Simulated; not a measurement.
# CdS (P3m1): relaxation of cell and atoms with revPBE+D4

Aim: the relaxation of cell and atoms of CdS with revPBE+D4.

All numbers are computed with an electronic-structure code; they aren't measurements. Logs are shortened: lines on timing, memory, paths and dates and some standing lists are left out, and cuts for length are marked.

**1. The structure**

Symmetry: P3m1, No. 156, trigonal system. The conventional cell has a = 4.261 Å, b = 4.261 Å, c = 5.804 Å, α = 90.00°, β = 90.00°, γ = 120.00°. Cd (site symmetry 3m) has 3 S at 2.46 Å as nearest neighbours. S (site symmetry 3m) is surrounded by 3 Cd at 2.46 Å.

Measurements of this composition are mostly on another form, of space group No. 186.

**2. Relaxation of cell and atoms, revPBE+D4**

The input, input.yaml:

```yaml
crystal:
  lattice:
    - [4.2611695877, 0.0, 0.0]
    - [-2.1305847939, 3.6902811128, 0.0]
    - [0.0, 0.0, 5.80417294]
  atoms:
    - { symbol: Cd, position: [0.0, 0.0, 0.44269192] }
    - { symbol: S, position: [0.6666666667, 0.3333333333, 0.43430808] }
hamiltonian:
  xc: revpbe
  pseudopotentials: { kind: paw }
  dispersion: d4
kpoints:
  mp_grid: { grid: [7, 7, 5] }
scf:
  occupations: { method: fermi_dirac, width: 0.05 }
output:
  forces: true
  stress: true
  eigenvalues: true
relax:
  f_tol: 0.01
  max_steps: 40
  cell: { stress_tol: 0.05 }
```

Potentials or basis: built-in PAW.

Run with:

```console
$ dft run input.yaml --threads 2 --pin off --max-ram 5632MiB --backend cpu --events-out ev --progress --plain --runs-dir out
```

The program printed:

```text
Warning: RAYON_NUM_THREADS=2 ignored (pool sized by the plan → 2); use --threads N
Engine: dft, aarch64-unknown-linux-gnu
Pseudopotentials: kind: paw
Pseudopotential: Cd, paw, valence charge 20, recommended cutoff 420 eV (normal), Cd.paw
Pseudopotential: S, paw, valence charge 6, recommended cutoff 420 eV (normal), S.paw
Functional definition: revPBE
  parameter kappa = 1.245
  parameter beta = 0.06672455060314922
  exchange = pbe_x(kappa = kappa, mu = beta*pi^2/3)
  correlation = pbe_c(beta = beta)
Crystal: 2 atoms, lattice volume = 91.270 Å³
Basis set: ecut = 420 eV, 1765 PW (Γ), exchange–correlation on 60×60×80 points (8 copies of the dense FFT grid, shifted against one another)
Bands: 17, of which v1, the nominal top of the filled ones, is band 13 counted from 1 (12 counted from 0)
Symmetry: 6 space group operations
Space group: P3m1 (ITA 156), of the structure as read, at distance tolerance 4.5e-5 Å
k-points: 32 of 245 (time reversal used)
Non-local potential: Cd, projectors of the file, l = 0: 3, l = 1: 2, l = 2: 2, l = 3: 1
Non-local potential: S, projectors of the file, l = 0: 2, l = 1: 2, l = 2: 2
PAW form: soft (Blöchl's): semilocal exchange-correlation on the pseudo side does not see the compensation charge
PAW frozen core: Cd, regenerated for the run's functional, and the local potential with it (the file was generated under x = pbe(κ = 0.804, μ = 0.2195149727645171), c = pbe(β = 0.06672455060314922))
PAW frozen core: S, regenerated for the run's functional, and the local potential with it (the file was generated under x = pbe(κ = 0.804, μ = 0.2195149727645171), c = pbe(β = 0.06672455060314922))
PAW one-centre angular grid: Cd, 590 points (default); XC on 64 Gauss nodes
PAW one-centre angular grid: S, 110 points (default); XC on 64 Gauss nodes
Initial density: superposition of atomic densities (neutral atoms: chi_scale 0, normalization atom), corrected by the library's trained network
Initial wavefunctions: pseudopotential atomic-orbital guess
Functional: x = revpbe(κ = 1.245, μ = 0.2195149727645171), c = pbe(β = 0.06672455060314922)
SCF iter   1: F=—  HF=-9166.425488 eV  |F-HF|=—  |Δ(HF+E_count)|=         —  Δρ=2.30e-3  dr2=3.84e-3  ethr=1.77e-3  ⟨swp⟩=5.8  Hψ=2774  notcnv=0
preconditioner: auto → Resta (q_TF=auto, 2.213 Å⁻¹)  ε∞=3.0  [insulator: Δε(μ)=1.574 eV  Ē_g=11.698 eV  σ=0.050 eV  W_gap=1.00  n_scr=22 (ndim 8)  ℏωp=16.5 eV  f_vac=0.433  D(μ)=0.00/eV (n_scr^D=0)  ε∞_Penn≈3.0]
SCF iter   2: F=—  HF=-9166.425285 eV  |F-HF|=—  |Δ(HF+E_count)|=   2.03e-4  Δρ=8.19e-4  dr2=4.93e-4  ethr=1.48e-5  ⟨swp⟩=2.0  Hψ=1175  notcnv=0
SCF iter   3: F=—  HF=-9166.425331 eV  |F-HF|=—  |Δ(HF+E_count)|=   4.61e-5  Δρ=3.25e-4  dr2=9.81e-5  ethr=1.89e-6  ⟨swp⟩=2.0  Hψ=597  notcnv=0
SCF iter   4: F=—  HF=-9166.425323 eV  |F-HF|=—  |Δ(HF+E_count)|=   8.49e-6  Δρ=5.60e-5  dr2=4.08e-6  ethr=3.77e-7  ⟨swp⟩=2.9  Hψ=854  notcnv=0
SCF iter   5: F=—  HF=-9166.425327 eV  |F-HF|=—  |Δ(HF+E_count)|=   4.68e-6  Δρ=1.78e-5  dr2=3.61e-7  ethr=1.57e-8  ⟨swp⟩=2.6  Hψ=808  notcnv=0
SCF iter   6: F=-9166.425328 eV  HF=-9166.425328 eV  |F-HF|=6.03e-9  |Δ(HF+E_count)|=   5.62e-7  Δρ=4.93e-6  dr2=4.34e-8  ethr=3.85e-10  ⟨swp⟩=6.8  Hψ=2446  notcnv=0
SCF 1 converged in 6 iterations: F = -9166.425328 eV  dr2 = 4.34e-8
[... 226 lines left out ...]
SCF iter   6: F=-9166.836010 eV  HF=-9166.836010 eV  |F-HF|=4.73e-11  |Δ(HF+E_count)|=   4.41e-9  Δρ=3.77e-7  dr2=1.87e-11  ethr=1.00e-12  ⟨swp⟩=4.0  Hψ=2660  notcnv=0
SCF 20 converged in 6 iterations: F = -9166.836010 eV  dr2 = 1.87e-11
relax step  20: F+E_penalty+E_count = -9166.83601025 eV  Δ(F+E_penalty+E_count) = +2.974e-3 eV  max|allowed force component| = 2.445e-3 eV/Å  Δτ_max = 0.0000 Å  P = -0.020 GPa  Ω = 40.837 Å³  stress off target by 3.00e-2 GPa  SCF on the basis re-selected at this cell (its energy is not comparable with the rows above)  (6 SCF iters)
basis re-selected at this cell: Δ(F+E_penalty+E_count) = +2.974e-3 eV, ΔP = -0.042 GPa vs the last step (what re-selecting the basis moved, of the pressure what is left beyond the Pulay correction that the steps carried, after the strain that the cell walked since its last selection, with what the two solves' SCF thresholds leave and, on support functions, any second-order correction that the steps lacked; it is no measure of the basis error at this ecutwfc). The dense FFT grid was sized anew with the basis: this SCF ran on 25×25×24 points, the steps before it on 30×30×40, so part of this shift can come from that change (see relax.cell in the input reference). This SCF's stress stands 3.00e-2 GPa from its target on what of the cell is left free (relax.cell.stress_tol is 5.00e-2 GPa) and its largest allowed force component is 2.45e-3 eV/Å (relax.f_tol is 1.00e-2 eV/Å): within both
SCF converged after 6 iterations
Free energy (F): -9166.836010 eV
Harris-Foulkes:  -9166.836010 eV  (|F-HF|=4.73e-11)
Internal energy: -9166.834594 eV  (E = F + TS)
E sigma→0 (E₀):  -9166.835302 eV
Entropy (-TS):   -0.001416 eV (-0.708 meV/atom)
Fermi energy:    10.464722 eV
--- Per-component energies (eV) ---
  E_band       = -437.557872
  E_kinetic    = 612.104147
  E_local      = -3572.652164  (includes V_loc(G=0)·N_el)
  E_nonlocal   = 62.306244
  E_hartree    = 1658.032596
  E_xc         = -274.137592
  E_vxc        = -308.912519  (∫ρ·V_xc dr)
  E_paw        = -4692.909376  (= ΣΔE_a)
  E_vpaw       = -546.468746  (= ΣTr[D̂ρ^β])
  E_aug_tail   = 0.000016  (compensation charges beyond the density's cutoff)
  E_ewald      = -2958.087576
  E_disp       = -1.382892  (pairwise vdW)
  E_core_change = -0.107995  (= ΣΔE_core)
  E_smearing   = -0.001416  (= −TS)
  E_closure    = 0.000000  (closes the sum)
  Σ components = -9166.836010   (vs F -9166.836010, Δ=0.00e0)
--- Forces (eV/Å), atoms counted from 1 ---
  atom   1  Cd     0.00000000     0.00000000    -0.00244520
  atom   2  S     -0.00000000     0.00000000     0.00244523
  max |Σ_I F_I| component: 3.82e-8 eV/Å
--- Stress (GPa, compression-positive) ---
       -0.029976      -0.000000      -0.000000
        0.000000      -0.029976       0.000000
       -0.000000       0.000000       0.000606
  P = ⅓ Tr σ = -0.0198 GPa (-0.198 kbar)
--- Band table (eV; the first three rows and the last of 32) ---
  k-point 0: bands = ["-91.8817", "-52.9748", "-52.9748", "-52.9230", "-2.9535", "1.8400", "1.9423", "1.9423", "2.3167", "2.3167", "8.9807", "9.6282", "9.6282", "10.3946", "17.0207", "17.0908", "17.0908"]
  k-point 1: bands = ["-91.8816", "-52.9747", "-52.9747", "-52.9249", "-2.6428", "1.9396", "1.9761", "1.9761", "2.2197", "2.2197", "6.6924", "9.7937", "9.7937", "12.2240", "17.5848", "17.5848", "17.8769"]
  k-point 2: bands = ["-91.8815", "-52.9745", "-52.9745", "-52.9278", "-2.0068", "2.0176", "2.0253", "2.0253", "2.0773", "2.0773", "4.7342", "10.0527", "10.0527", "14.0496", "16.3635", "18.7853", "18.7853"]
  k-point 31: bands = ["-91.8814", "-52.9764", "-52.9758", "-52.9275", "-1.5886", "1.7321", "1.9053", "2.2074", "2.4386", "2.8744", "6.5993", "6.9818", "8.6456", "11.2632", "13.2160", "17.7172", "19.6931"]
--- Relaxed structure (19 steps of the walk, 19 accepted, 1 SCFs on fresh bases) ---
  F+E_penalty+E_count = -9166.83601025 eV   max|allowed force component| = 2.445e-3 eV/Å   (the final SCF, on the basis selected at the relaxed cell)
  cell:  # Å, volume = 40.8365 Å³
    - [3.7104744110136676, 2.5136752776251137e-11, 1.4709505848698837e-16]
    - [-1.8552372055286028, 3.21336510001737, 4.13095200128344e-17]
    - [2.0035934747469372e-16, 1.8065024232331613e-16, 3.4249914704379263]
  atoms:
    - { symbol: Cd, position: [-7.089290078029177e-17, -2.1482525021151898e-17, 0.6887423897470493] }
    - { symbol: S, position: [0.6666666666666666, 0.3333333333333335, 0.18825761025295087] }
```

It took 64 s on 2 threads of Arm Neoverse V1, shared host; peak memory 0.39 GiB.

Results:

- Free energy: -9166.8360 eV
- Relaxed volume: 20.42 Å³/atom
- Relaxed cell: a = 3.710 Å, b = 3.710 Å, c = 3.425 Å, α = 90.00°, β = 90.00°, γ = 120.00°
- Space group after relaxing (to 0.05 Å): P-6m2 (No. 187)
- Energy gained by relaxing: 205.3 meV/atom
- Ionic steps: 20
- Pressure after relaxing: 0.0 GPa
- Band gap on the k mesh: none (metal or under the smearing width)

Forces on the atoms (eV/Å):
```
Cd   0.000  0.000 -0.002
S    0.000  0.000  0.002
```

The path:
| step | energy change (eV) | largest force (eV/Å) | volume (Å³) |
| --- | --- | --- | --- |
| 1 | 0.0000 | 0.0001 | 91.27 |
| 2 | -0.0041 | 0.0034 | 89.59 |
| 3 | -0.0132 | 0.0113 | 84.74 |
| 4 | -0.0282 | 0.0163 | 80.27 |
| 5 | -0.0483 | 0.0188 | 76.34 |
| 6 | -0.0691 | 0.0288 | 71.68 |
| 7 | -0.0909 | 0.0414 | 67.16 |
| 8 | -0.1089 | 0.0608 | 62.91 |
| 9 | -0.1120 | 0.1105 | 58.49 |
| 10 | -0.1359 | 0.1195 | 59.32 |
| 11 | -0.1590 | 0.0312 | 58.87 |
| 12 | -0.1908 | 0.0683 | 54.57 |
| 13 | -0.2174 | 0.0534 | 50.71 |
| 14 | -0.2607 | 0.1961 | 46.54 |
| 15 | -0.3313 | 0.1949 | 44.29 |
| 16 | -0.3732 | 0.1981 | 40.11 |
| 17 | -0.3777 | 0.1691 | 40.96 |
| 18 | -0.4132 | 0.0168 | 40.88 |
| 19 | -0.4137 | 0.0024 | 40.84 |
| 20 | -0.4107 | 0.0024 | 40.84 |

Final structure:
```
CELL_PARAMETERS angstrom
3.71047 0.00000 0.00000
-1.85524 3.21337 0.00000
0.00000 0.00000 3.42499
ATOMIC_POSITIONS crystal
Cd 0.00000 0.00000 0.68874
S 0.66667 0.33333 0.18826
```

Levels at points of the mesh, in eV from the Fermi level:
```
           k point  band 10  band 11  band 12  band 13  band 14  band 15  band 16  band 17
(0.00, 0.00, 0.00)    -8.15    -1.48    -0.84    -0.84    -0.07     6.56     6.63     6.63
```

Caveat: the volume moved by over 15 %; the plane-wave basis is chosen anew once the cell has moved, so the energies of steps on either side of that aren't comparable; pairwise dispersion overbinds metals, which lowers pressure and volume; the PAW data sets come from PBE, with cores solved anew for the run's functional, which leaves a small shift of forces and pressure.
